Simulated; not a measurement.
Level of theory: DFT PBE, scalar-relativistic, plane waves, PAW. All cells share a 420 eV cutoff and Γ-centred k meshes spaced at most about 0.3 Å⁻¹ (about 0.25 or finer for metals, 2π included). Spin is collinear.

Each guess is relaxed in cell and atoms at zero pressure, on a coarse mesh first where it starts far from rest and then on a converged one. The steps can't lower the symmetry of the start, but it can rise. Energies are static (0 K, no zero-point motion).

This guess for MnPt (collinear spin from parallel moments) isn't its lowest structure:

```cif
data_structure
_symmetry_space_group_name_H-M 'Pm-3m'
_symmetry_Int_Tables_number 221
_cell_length_a 3.0339
_cell_length_b 3.0339
_cell_length_c 3.0339
_cell_angle_alpha 90.000
_cell_angle_beta 90.000
_cell_angle_gamma 90.000
_cell_volume 27.93
loop_
_atom_site_label
_atom_site_type_symbol
_atom_site_symmetry_multiplicity
_atom_site_Wyckoff_symbol
_atom_site_fract_x
_atom_site_fract_y
_atom_site_fract_z
_atom_site_occupancy
Mn1 Mn 1 a 0.00000 0.00000 0.00000 1
Pt1 Pt 1 b 0.50000 0.50000 0.50000 1
```

Task: Where does the relaxation end?

Result: Pm-3m at 14.0 Å³/atom → Pm-3m (caesium chloride type) at 15.2 Å³/atom. Conventional cell: a = 3.124 Å. Mn has 8 Pt at 2.71 Å and 6 Mn at 3.12 Å; Pt is surrounded by 8 Mn at 2.71 Å and 6 Pt at 3.12 Å.

```xyz
2
Lattice="3.1241 0.0000 0.0000 0.0000 3.1241 0.0000 0.0000 0.0000 3.1241" Properties=species:S:1:pos:R:3 pbc="T T T"
Mn    0.0000    0.0000    0.0000
Pt    1.5621    1.5621    1.5621
```

Task: How far does this end lie above the lowest form of MnPt relaxed in the same way, and what is that form?

Result: It lies 27 meV/atom above the lowest of the 9 forms computed, a structure that the Crystallography Open Database (COD) lists, of the tetragonally distorted caesium chloride type. Space group P4/mmm (No. 123), tetragonal, a = 2.937 Å, c = 3.509 Å. Mn is surrounded by 8 Pt at 2.72 Å and 4 Mn at 2.94 Å; Pt has 8 Mn at 2.72 Å and 4 Pt at 2.94 Å. That form has 15.1 Å³/atom and no gap on its mesh, nor has the guess's end. Counting all near atoms (those within 1.25 times the shortest distance at each site; a plus sign parts nearer from farther groups), the guess's end has Mn 8+6, Pt 8+6 and the lowest form has Mn 12, Pt 12.

The k mesh leaves some 4 meV/atom of noise in the energy of each metallic cell. These runs have no spin–orbit coupling, which can matter for Pt. The magnetic state reached may not be the lowest. Some types were kept out of the candidates beforehand, so the set may lack a known form.

The cubic end and the lowest form are linked by a Bain-type strain: stretching one axis and shrinking the other two turns the caesium chloride arrangement towards the ordered face-centred one. The Mn–Pt contacts hardly change (2.71 against 2.72 Å), nor does the volume, so the gain of 27 meV/atom doesn't come from shorter unlike bonds or denser packing. More probably the strain splits d states that are degenerate in the cubic field and lowers the band energy, while four like neighbours move closer and two recede.

The order agrees with experiment, where the tetragonal phase is stable at low temperature and the cubic one appears on heating. The computed tetragonal cell is, however, less elongated than the known one. The likely cause is parallel Mn moments, since a cell with a single Mn can't hold the antiparallel in-plane order of real MnPt. The energy difference therefore supports a preference for tetragonal strain, but isn't a measure of the gap between the antiferromagnetic ground state and the paramagnetic cubic phase.
